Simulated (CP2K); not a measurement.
# MgO in CP2K: the effect of functional

The system is MgO.

```
Mg O
1.0
     2.96561    0.00000    0.00000
     1.48280    2.56829    0.00000
     1.48280    0.85610    2.42141
Mg O
1 1
Direct
  0.00000 0.00000 0.00000
  0.50000 0.50000 0.50000
```

The cell is a database's computed one.

Alike in all runs:

```yaml
Program: CP2K 2026.2
Task: band structure
Potentials_or_basis: POTENTIAL_UZH Mg GTH-PBE-q10, O GTH-PBE-q6; TZVP-MOLOPT-PBE-GTH basis
Density_cutoff: 19048 eV
k_mesh: 11 × 11 × 11
Occupations: fermi-dirac, width 0.05 eV
Spin: no spin polarisation
```

One run gave: gap on the mesh 4.82 eV; pressure 10.9 GPa. Which functional did it use?
A. rev-vdW-DF2
B. TPSS
C. BLYP
D. LDA
E. PBE

E.

```tsv
functional	gap on the mesh (eV)	pressure (GPa)
PBEsol	4.68	7.0
PBE	4.82	10.9
LDA	4.56	1.8
BLYP	5.04	13.4
rev-vdW-DF2	4.84	8.3
vdW-DF2	5.08	13.8
TPSS	5.00	9.4
```

Caveats: the basis of atomic orbitals isn't converged, which shifts pressures, moduli and gaps; the potentials were made for another functional, which shifts forces and pressure (some runs); the run breaks the cell's symmetry a little (some runs).

A k mesh can miss the band edges.

Not every run made on this cell is shown here.

Wall times with 2 atoms in the input: BLYP band structure, 43 s; LDA band structure, 44 s; rev-vdW-DF2 band structure, 45 s; PBEsol band structure, 51 s; PBE band structure, 52 s; vdW-DF2 band structure, 53 s; TPSS band structure, 96 s. They ran on one thread of Arm Neoverse V1. This isn't a like-for-like benchmark. The hosts were shared with other jobs.
